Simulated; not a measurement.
# An elastic constant from a strain scan in Al₂O₃

The calculation used DFT r2SCAN, scalar-relativistic, plane waves, PAW. The runs took a 500 eV cutoff, a Γ-centred 12×12×12 mesh and Gaussian smearing (0.05 eV). No spin polarisation. Energies are free energies at this smearing, counted from the undisturbed cell; pressure is positive in compression.

The starting cell (relaxed at this level; this form isn't the usual structure):

```
Al O
1.0
     1.50139    0.86683    5.78003
    -1.50139    0.86683    5.78003
     0.00000   -1.73366    5.78003
Al O
2 3
Direct
  0.80695 0.80695 0.80695
  0.30668 0.30668 0.30668
  0.97195 0.97195 0.97195
  0.41787 0.41787 0.41787
  0.19355 0.19355 0.19355
```

The cell is strained by ε times the Voigt pattern (0, 1, 0, 0, 0, 0) (xx, yy, zz, yz, xz, xy; engineering shear) with fractional coordinates fixed. The cell holds 5 atoms in V0 = 45.13 Å³. The stress column is τ = (1/V0) dE/dε, got from the stress tensor σ (compression positive) at each point as −det(1 + εP) σ : P(1 + εP)⁻¹, with P the pattern as a tensor.

| ε | ΔE (meV/atom) | τ (GPa) |
| --- | --- | --- |
| -0.0400 | 25.349 | -23.640 |
| -0.0200 | 6.027 | -10.960 |
| 0.0000 | 0.000 | -0.005 |
| 0.0100 | 1.396 | 4.896 |
| 0.0300 | 11.975 | 13.666 |
| 0.0400 | ? | ? |

Task: Which combination of elastic constants does this scan measure, and how large is it?

Result: For small ε, τ = τ0 + Kε with K = pᵀCp, which for this pattern is C22 in the Cartesian frame shown. The parabola through τ at ε = -0.0200, 0 and 0.0100 has slope K = 509 GPa at zero. The energies per cell, E = NΔE, of the same two points give K = 2[E(ε₊)/ε₊ − E(ε₋)/ε₋]/[(ε₊ − ε₋)V0] = 522 GPa, in agreement. These are clamped-ion values.

Task: Predict the withheld row at ε = 0.0400 from the harmonic law, and compare.

Result: ΔE = V0(τ0 ε + Kε²/2)/N = 22.945 meV/atom and τ = 20.37 GPa. The calculation gives 20.791 meV/atom and 17.58 GPa: the energy lies 9 % below the harmonic value, as bonds soften when stretched.

Forces appear on the atoms along this scan, and letting them relax would lower the energy and soften the response.

Cost: 6 of the runs behind this (r2SCAN single point; inputs of 5 atoms) took 13 to 84 s of wall time each (median 62 s), on 1 to 2 threads of Intel Xeon Platinum 8259CL (Skylake/Cascade Lake) or Intel Xeon at 2.7 GHz. Launch command of the longest: `dft run input.yaml --threads 1 --pin off --max-ram 2560MiB --backend cpu --events-out ev --progress --plain --runs-dir out`. The hosts were shared with other jobs. The program was a development build.
